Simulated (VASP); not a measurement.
# CdTe (P6_3mc) in VASP: a series of runs

The runs below take CdTe through single point, with r2SCAN.

Everything below comes from runs of VASP 6.6.1. Logs are shortened: lines on timing, memory, paths and dates and some standing lists are left out, and cuts for length are marked.

**1. Starting point**

The structure is hexagonal, space group P6_3mc (No. 186). Conventional cell: a = 4.633 Å, b = 4.633 Å, c = 7.602 Å, α = 90.00°, β = 90.00°, γ = 120.00°. Te (site symmetry 3m) is surrounded by 4 Cd at 2.84 to 2.85 Å. Around Cd (site symmetry 3m) lie 4 Te at 2.84 to 2.85 Å.

Measurements of this composition are mostly on another form, of space group No. 216.

**2. Single point, r2SCAN**

INCAR

```
PREC = Accurate
ENCUT = 300
EDIFF = 1E-6
ISMEAR = 0
SIGMA = 0.05
LREAL = F
LASPH = T
NELM = 100
ALGO = Normal
ISIF = 2
LWAVE = F
LCHARG = F
METAGGA = R2SCAN
LMIXTAU = T
NBANDS = 26
ADDGRID = F
```

KPOINTS

```
regular mesh
0
Gamma
  2 2 1
```

POSCAR

```
CdTe
1.0
    4.6332671542      0.0000000000      0.0000000000
   -2.3166335771      4.0125270580      0.0000000000
    0.0000000000      0.0000000000      7.6024321800
Te Cd
2 2
Direct
    0.6312480000      0.3140710000      0.8723160000
    0.3231920000      0.6621250000      0.3836760000
    0.6530250000      0.3292040000      0.5078560000
    0.3374040000      0.6721380000      0.0060030000
```

Potentials or basis: VASP PAW PBE potentials, release 64 (Te, Cd).

Launch:

```sh
$ cat potpaw_PBE.64/Te/POTCAR potpaw_PBE.64/Cd/POTCAR > POTCAR
$ mpirun -np 1 vasp_std > vasp.out
```

OUTCAR:

```text
PREC = Accurate
   ENCUT = 300
   EDIFF = 1E-6
   ISMEAR = 0
   LREAL = F
   LASPH = T
   NELM = 100
   ISIF = 2
   METAGGA = R2SCAN

 Found      4 irreducible k-points:

 Following reciprocal coordinates:
            Coordinates               Weight
  0.000000  0.000000  0.000000      1.000000
  0.500000  0.000000  0.000000      1.000000
  0.000000  0.500000  0.000000      1.000000
  0.500000  0.500000  0.000000      1.000000
   k-points           NKPTS =      4   k-points in BZ     NKDIM =      4   number of bands    NBANDS=     26
   number of dos      NEDOS =    301   number of ions     NIONS =      4
   total plane-waves  NPLWV =  37632
   dimension x,y,z NGX =    28 NGY =   28 NGZ =   48
   dimension x,y,z NGXF=    56 NGYF=   56 NGZF=   96
   ions per type =               2   2
   NGX,Y,Z   is equivalent  to a cutoff of  10.05, 10.05, 10.50 a.u.
   NGXF,Y,Z  is equivalent  to a cutoff of  20.09, 20.09, 20.99 a.u.
 SYSTEM =  unknown system
   PREC   = accura    normal or accurate (medium, high low for compatibility)
   ISTART =      0    job   : 0-new  1-cont  2-samecut
   ICHARG =      2    charge: 1-file 2-atom 10-const
   ISPIN  =      1    spin polarized calculation?
   LNONCOLLINEAR =      F non collinear calculations
   LSORBIT =      F    spin-orbit coupling
   LASPH  =      T    aspherical Exc in radial PAW
   ENCUT  =  300.0 eV  22.05 Ry    4.70 a.u.   6.54  6.54 10.74*2*pi/ulx,y,z
   NELM   =    100;   NELMIN=  2; NELMDL= -5     # of ELM steps
   EDIFF  = 0.1E-05   stopping-criterion for ELM
   LREAL  =      F    real-space projection
   EDIFFG = 0.1E-04   stopping-criterion for IOM
   NSW    =      0    number of steps for IOM
   IBRION =     -1    ionic relax: 0-MD 1-quasi-New 2-CG
   NFREE  =      0    steps in history (QN), initial steepest desc. (CG)
   ISIF   =      2    stress and relaxation
   ISYM   =      2    0-nonsym 1-usesym 2-fastsym
   POTIM  = 0.5000    time-step for ionic-motion
   TEBEG  =    0.0;   TEEND  =   0.0 temperature during run
   PSTRESS=    0.0 pullay stress
   NELECT =      36.0000    total number of electrons
   NUPDOWN=      -1.0000    fix difference up-down
   EMIN   =  10.00;   EMAX   =-10.00  energy-range for DOS
   EFERMI =   0.00;   METHOD = LEGACY
   ISMEAR =     0;   SIGMA  =   0.05  broadening in eV -4-tet -1-fermi 0-gaus
   EFERMI_NEDOS =   21; number of points for ismear=-14 and -15
   IALGO  =     38    algorithm
   IMIX   =      4    mixing-type and parameters
     AMIX     =   0.40;   BMIX     =  1.00
     AMIX_MAG =   1.60;   BMIX_MAG =  1.00
  volume/ion in A,a.u.               =      35.33       238.45
  Fermi-wavevector in a.u.,A,eV,Ry     =   1.037743  1.961049 14.652250  1.076910
  Thomas-Fermi vector in A             =   2.172195
   LORBIT       =      0    0 simple, 1 ext, 2 COOP (PROOUT), +10 PAW based schemes
   METAGGA = R2SCAN    functional components
   LHFCALC =     F    Hartree Fock is set to
   AEXX    =    0.0000 exact exchange contribution
   IVDW    =     0    specifies the selected vdW correction
   LEPSILON=     F    determine dielectric tensor
   LRPA    =     F    only Hartree local field effects (RPA)
 non-spin polarized calculation
 Gauss-broadening in eV      SIGMA  =   0.05
  energy-cutoff  :      300.00
  volume of cell :      141.34
 maximum number of plane-waves:      1689
 NGX is ok and might be reduce to    28
   NGX = 13   NGY = 13   NGZ = 21

 number of electron      36.0000004 magnetization

 Free energy of the ion-electron system (eV)
  ---------------------------------------------------
  ext. energy  EPLUGINS =         0.00000000
  ---------------------------------------------------
  free energy    TOTEN  =       -92.17343307 eV

  energy without entropy =      -92.17343307  energy(sigma->0) =      -92.17343307

 E-fermi :   2.1728     XC(G=0):  -8.8795

 val. band max:        1.9416311219   @ k =   0.0000   0.0000   0.0000
 cond. band min:       3.0299211107   @ k =   0.0000   0.0000   0.0000
 fundamental gap:      1.0882899888
 Fermi energy:         2.1727958311

 k-point     1 :       0.0000    0.0000    0.0000
  band No.  band energies     occupation
      1      -9.4301      2.00000
      2      -9.0506      2.00000
      3      -6.7461      2.00000
      4      -6.7306      2.00000
      5      -6.6836      2.00000
      6      -6.6660      2.00000
[... 18 lines left out ...]
     25       8.2160      0.00000
     26       9.4585      0.00000

 k-point     2 :       0.5000    0.0000    0.0000
  band No.  band energies     occupation
      1      -9.0926      2.00000
      2      -8.9332      2.00000
      3      -6.6987      2.00000
      4      -6.6901      2.00000
      5      -6.5900      2.00000
      6      -6.5575      2.00000
[... 18 lines left out ...]
     25       9.6857      0.00000
     26      10.5009      0.00000

 k-point     3 :       0.0000    0.5000    0.0000
  band No.  band energies     occupation
      1      -9.0584      2.00000
      2      -8.9440      2.00000
      3      -6.6661      2.00000
      4      -6.6414      2.00000
      5      -6.5886      2.00000
      6      -6.5613      2.00000
[... 18 lines left out ...]
     25       9.4940      0.00000
     26      10.5441      0.00000

 k-point     4 :       0.5000    0.5000    0.0000
  band No.  band energies     occupation
      1      -9.0613      2.00000
      2      -8.9407      2.00000
      3      -6.6723      2.00000
      4      -6.6427      2.00000
      5      -6.5833      2.00000
      6      -6.5667      2.00000
[... 18 lines left out ...]
     25       9.5138      0.00000
     26      10.5356      0.00000

------------------------ aborting loop because EDIFF is reached ----------------------------------------

  FORCE on cell =-STRESS in cart. coord.  units (eV):
  Direction    XX          YY          ZZ          XY          YZ          ZX
  --------------------------------------------------------------------------------------
  -------------------------------------------------------------------------------------
  Total        2.5274655      3.3379910     -2.0798478     -0.5297824     -0.3013706     -0.2167004
  in kB       28.6508784     37.8388453    -23.5767680     -6.0055150     -3.4162811     -2.4564760
  external PRESSURE =      14.3043186 kB  Pullay stress =       0.0000000 kB

 VOLUME and BASIS-vectors are now :
 -----------------------------------------------------------------------------
  energy-cutoff  :      300.00
  volume of cell :      141.34
      direct lattice vectors                 reciprocal lattice vectors
     4.633267154  0.000000000  0.000000000     0.215830421  0.124609752  0.000000000
    -2.316633577  4.012527058  0.000000000     0.000000000  0.249219503  0.000000000
     0.000000000  0.000000000  7.602432180     0.000000000  0.000000000  0.131536852

 POSITION                                       TOTAL-FORCE (eV/Angst)
 -----------------------------------------------------------------------------------
      2.19715      1.26022      6.63172         0.377450      0.370821      0.189065
     -0.03647      2.65679      2.91687        -0.114742     -0.022203     -0.368254
      2.26299      1.32094      3.86094         0.070935     -0.007144     -0.086353
      0.00619      2.69697      0.04564        -0.333642     -0.341473      0.265542
 -----------------------------------------------------------------------------------
    total drift:                                0.000057     -0.001166     -0.005705

  FREE ENERGIE OF THE ION-ELECTRON SYSTEM (eV)
  ---------------------------------------------------
  free  energy   TOTEN  =       -92.1734330653 eV

  energy  without entropy=      -92.1734330653  energy(sigma->0) =      -92.17343307
```

It took 51 s on 1 thread of Intel Xeon 6975P-C (Granite Rapids), shared host; peak memory 0.19 GiB.

The run converged, but some of its settings lie outside the range that counts as converged, so its numbers aren't taken as properties of the crystal.

What came out:

```
Free energy            : -92.1734 eV
Largest force          : 0.562 eV/Å
Band gap on the k mesh : 1.09 eV, direct
```

Caveat: the k mesh is coarse (spacing up to 0.83 Å⁻¹), so the values aren't converged; the cutoff is under 1.25 times the usual one of these potentials, so pressure, stress and relaxed cells hold a basis-set (Pulay) error; the PAW data sets were made with another functional, which shifts forces and pressure a little; spin-orbit coupling is left out, which moves the levels of the heavy elements.

**3. Single point, r2SCAN**

Changes to INCAR since step 2:

```diff
@@ -1,3 +1,3 @@
 PREC = Accurate
-ENCUT = 300
+ENCUT = 350
 EDIFF = 1E-6
```

KPOINTS is that of step 2.

POSCAR

```
CdTe
1.0
    4.6332671542      0.0000000000      0.0000000000
   -2.3166335771      4.0125270580      0.0000000000
    0.0000000000      0.0000000000      7.6024321800
Te Cd
2 2
Direct
    0.6666666667      0.3333333333      0.8746354400
    0.3333333333      0.6666666667      0.3746354400
    0.6666666667      0.3333333333      0.5003645600
    0.3333333333      0.6666666667      0.0003645600
```

Potentials or basis: VASP PAW PBE potentials, release 64 (Te, Cd).

Launch:

```sh
$ cat potpaw_PBE.64/Te/POTCAR potpaw_PBE.64/Cd/POTCAR > POTCAR
$ mpirun -np 1 vasp_std > vasp.out
```

Run time: 40 s. Hardware: 1 thread of Intel Xeon 6975P-C (Granite Rapids), shared host; peak memory 0.19 GiB.

These settings aren't checked as converged: the numbers below hold their error.

What came out:

* Free energy: -92.2269 eV
* Pressure: 1.0 GPa
* Largest force: 0.166 eV/Å
* Band gap on the k mesh: 1.14 eV, direct

Caveat: the k mesh is coarse (spacing up to 0.83 Å⁻¹), so the values aren't converged; the PAW data sets were made with another functional, which shifts forces and pressure a little; spin-orbit coupling is left out, which moves the levels of the heavy elements.

**4. For comparison**

An earlier run on the cell as given: functional PBE; potentials or basis VASP PAW PBE potentials, release 64 (Te, Cd); cutoff 520 eV; k mesh 7 × 7 × 4; occupations fermi-dirac, width 0.05 eV; no spin polarisation.

- Pressure: 1.1 GPa
- Band gap on the k mesh: 0.69 eV, direct
